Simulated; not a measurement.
**ZnNi: a single-point run**

Aim: a sound single-point run of ZnNi. The structure is shown as the input types it.

Program: an electronic-structure code. Level of theory: DFT, PBE, PAW with the program's default frozen-core files, scalar-relativistic (as first typed). These are calculated values, not measurements.

### Step 1. Starting point

It takes space group P4/mmm (No. 123, tetragonal). Conventional cell: a = 2.754 Å, b = 2.754 Å, c = 3.214 Å, α = 90.00°, β = 90.00°, γ = 90.00°. Zn (site symmetry 4/mmm) is surrounded by 8 Ni at 2.52 Å and 4 Zn at 2.75 Å. Around Ni (site symmetry 4/mmm) lie 8 Zn at 2.52 Å and 4 Ni at 2.75 Å.

Structure file:

```
Zn Ni
1.0
     2.75418    0.00000    0.00000
     0.00000    2.75418    0.00000
     0.00000    0.00000    3.21400
Zn Ni
1 1
Direct
  0.50000 0.50000 0.50000
  0.00000 0.00000 0.00000
```

### Step 2. Input and run

The input, input.yaml:

```yaml
crystal:
  lattice:
    - [2.7541809127, 0.0, 0.0]
    - [0.0, 2.7541809127, 0.0]
    - [0.0, 0.0, 3.214]
  atoms:
    - { symbol: Zn, position: [0.5, 0.5, 0.5] }
    - { symbol: Ni, position: [0.0, 0.0, 0.0], spin: 1.5 }
magnetization:
  spin_polarized: true
kpoints:
  mp_grid: { grid: [15, 14, 14] }
  band_path:
    path:
      - [0.0, 0.0, 0.0]
      - [0.0, 0.5, 0.0]
      - [0.5, 0.5, 0.0]
      - [0.0, 0.0, 0.0]
      - [0.0, 0.0, 0.5]
      - [0.0, 0.5, 0.5]
      - [0.5, 0.5, 0.5]
      - [0.0, 0.0, 0.5]
      - [0.0, 0.5, 0.0]
    npoints: 14
scf:
  occupations: { method: fermi_dirac, width: 0.05 }
  max_iter: 60
hamiltonian:
  xc: pbe
  pseudopotentials: { kind: paw }
output:
  forces: true
  stress: true
  eigenvalues: true
  efg: { contact_densities: true }
  populations: true
```

On the command line:

```console
> dft run input.yaml --threads 1 --pin off --max-ram 3072MiB --backend cpu --events-out ev --progress --plain --runs-dir out
```

**Question.** How will this run end, and is anything wrong with its input?

The run converged and reported no error, with warnings (seeded moment not kept, symmetry narrowed by mesh). Its log warns: «crystal.symmetry: narrowed to the stabiliser of the k-point mesh — unitary ops 16 → 8; excluded 8 operations that carry a point of the 15×14×14 mesh (shift [0, 0 ...»

The suspect setting: kpoints.mp_grid.grid is [15, 14, 14]. The mesh has lower symmetry than the crystal, so equivalent directions are sampled differently.

The test: set kpoints.mp_grid.grid to [15, 15, 13].

Of two timed runs behind this (inputs of 2 atoms), the shorter took 52 s of wall time and the longer 88 s, on one thread of Arm Neoverse V1. The hosts were shared with other jobs. The program was a development build.
